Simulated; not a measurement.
P2O3 with hydrogen replacing O: gradients before and after relaxing the atoms

Start: a supercell of P2O3 (space group P2_1/m) built from an entry of the Crystallography Open Database (COD), with all atoms left at the host's positions.

```cif
data_P16HO23
_symmetry_space_group_name_H-M 'Cm'
_symmetry_Int_Tables_number 8
_cell_length_a 12.8600
_cell_length_b 15.7740
_cell_length_c 7.9742
_cell_angle_alpha 90.000
_cell_angle_beta 124.802
_cell_angle_gamma 90.000
loop_
_atom_site_label
_atom_site_type_symbol
_atom_site_symmetry_multiplicity
_atom_site_Wyckoff_symbol
_atom_site_fract_x
_atom_site_fract_y
_atom_site_fract_z
P1 P 2 a 0.0011 0.0000 0.5108
P2 P 2 a 0.5011 0.0000 0.5108
P3 P 4 b 0.2490 0.2500 0.4892
P5 P 2 a 0.7305 0.0000 0.3585
P6 P 2 a 0.2305 0.0000 0.3585
P7 P 4 b 0.5196 0.2500 0.6415
P9 P 4 b 0.3145 0.4064 0.1355
P10 P 4 b 0.3145 0.9064 0.1355
P11 P 4 b 0.4355 0.1564 0.8645
P12 P 4 b 0.9355 0.1564 0.8645
H H 2 a 0.2954 0.5000 0.0292
O18 O 2 a 0.2954 0.0000 0.0292
O19 O 4 b 0.4546 0.2500 0.9708
O21 O 4 b 0.2243 0.4199 0.2197
O22 O 4 b 0.2243 0.9199 0.2197
O23 O 4 b 0.5258 0.1699 0.7803
O24 O 4 b 0.0257 0.1699 0.7803
O29 O 4 b 0.4539 0.4198 0.3501
O30 O 4 b 0.4539 0.9198 0.3501
O31 O 4 b 0.2961 0.1697 0.6499
O32 O 4 b 0.7961 0.1698 0.6499
O37 O 2 a 0.3839 0.5000 0.5403
O38 O 2 a 0.3839 0.0000 0.5403
O39 O 4 b 0.3661 0.2500 0.4597
```

One atom of each set is listed; the run and its k-mesh use a cell of 40 atoms with edges of 10.42, 7.97, 10.18 Å.

The numbers come from a DFT calculation (PBE, plane waves and PAW, scalar-relativistic, 420 eV cutoff, Γ-centred 3×3×3 k-points, Fermi–Dirac smearing 0.01 eV, cell charge +1).

The largest force at the start is 2.0 eV/Å. Relaxing the ions at fixed cell moves them by 0.274 Å at most (atom 35, O) and 0.134 Å rms.

```csv
site,moved (Å),first shell before,first shell after,V_zz before (10²¹ V/m²),η before
P1,0.197,3 O at 1.65 Å,3 O at 1.67–1.70 Å,-16.89,0.11
P3,0.057,3 O at 1.65 Å,3 O at 1.67–1.68 Å,-16.62,0.02
P9,0.134,"2 O at 1.64–1.65 Å, angle 99°","2 O at 1.62 Å, angle 105°",-12.31,0.04
P12,0.143,3 O at 1.64–1.65 Å,3 O at 1.66–1.67 Å,-16.10,0.02
H,0.052,"2 P at 1.65 Å, angle 127°","2 P at 1.66 Å, angle 133°",0.81,0.33
O21,0.176,"2 P at 1.65 Å, angle 126°","2 P at 1.62–1.69 Å, angle 128°",11.34,0.66
O29,0.274,"2 P at 1.64–1.65 Å, angle 127°","2 P at 1.62–1.70 Å, angle 129°",11.43,0.68
O31,0.120,"2 P at 1.64–1.65 Å, angle 127°","2 P at 1.66–1.67 Å, angle 126°",11.62,0.43
O37,0.175,"2 P at 1.65 Å, angle 127°","2 P at 1.65–1.67 Å, angle 130°",11.62,0.50
O38,0.092,"2 P at 1.65 Å, angle 127°","2 P at 1.67 Å, angle 126°",11.94,0.44
```

Question: What are V_zz and η after the relaxation?

Answer: 

```json
{"site": "P1", "V_zz after": "-15.84", "η after": "0.16", "change of V_zz": "+1.05"}
{"site": "P3", "V_zz after": "-15.94", "η after": "0.03", "change of V_zz": "+0.68"}
{"site": "P9", "V_zz after": "-11.72", "η after": "0.02", "change of V_zz": "+0.59"}
{"site": "P12", "V_zz after": "-15.62", "η after": "0.01", "change of V_zz": "+0.48"}
{"site": "H", "V_zz after": "0.82", "η after": "0.32", "change of V_zz": "+0.01"}
{"site": "O21", "V_zz after": "11.12", "η after": "0.43", "change of V_zz": "-0.22"}
{"site": "O29", "V_zz after": "11.27", "η after": "0.45", "change of V_zz": "-0.16"}
{"site": "O31", "V_zz after": "11.60", "η after": "0.51", "change of V_zz": "-0.02"}
{"site": "O37", "V_zz after": "11.92", "η after": "0.39", "change of V_zz": "+0.30"}
{"site": "O38", "V_zz after": "11.57", "η after": "0.54", "change of V_zz": "-0.37"}
```

The largest change of V_zz is on P1, from -16.89 to -15.84. The whole tensor moves most on O29, by 2.37 along its most changed direction. In per cent, |V_zz| changes by -6 to -3 on P, +2 on H, -3 to +3 on O (all sites that start above 0.5). Where |V_zz| stays above 0.1, η moves most on O29, from 0.68 to 0.45. The table leaves out 14 of the 24 sites, with |V_zz| up to 16.65; their tensors move by 0.97 at most along any direction. The statements above cover all sites. The host's own positions weren't relaxed first, so part of the change far from the defect can be the host's relaxation.

The defect repeats with the cell of 40 atoms, so it feels its images: sites between two images don't show the values beside a lone defect, and zeros or small values of η there can come from the images' arrangement. O and P carry a gradient in the pure host already, so the values there aren't the defect's effect alone. A uniform background compensates the cell's charge.
Before: The neighbours have not yet relaxed around the defect (largest force 2.0 eV/Å), so a real crystal will differ.
After: The relaxation keeps the site symmetry m of the start, so the impurity can move only within its mirror plane; a start off the site could end lower. The symmetry of the start holds H at 1.66 Å from its nearest P, well beyond a usual H–P bond (about 1.4 Å). This is probably a saddle point: let free, the atom would likely move off the site and bind to fewer neighbours, so the values at and beside it aren't those of the real defect.

Time and hardware: of two timed runs behind this (inputs of 40 atoms), the shorter took 3.5 min of wall time and the longer 15 min, on one thread of Arm Neoverse V2. Launch command: `dft run input.yaml --threads 1 --pin off --max-ram 3072MiB --backend cpu --events-out ev --progress --plain --runs-dir out`. The machines were shared, and the program was a development build.
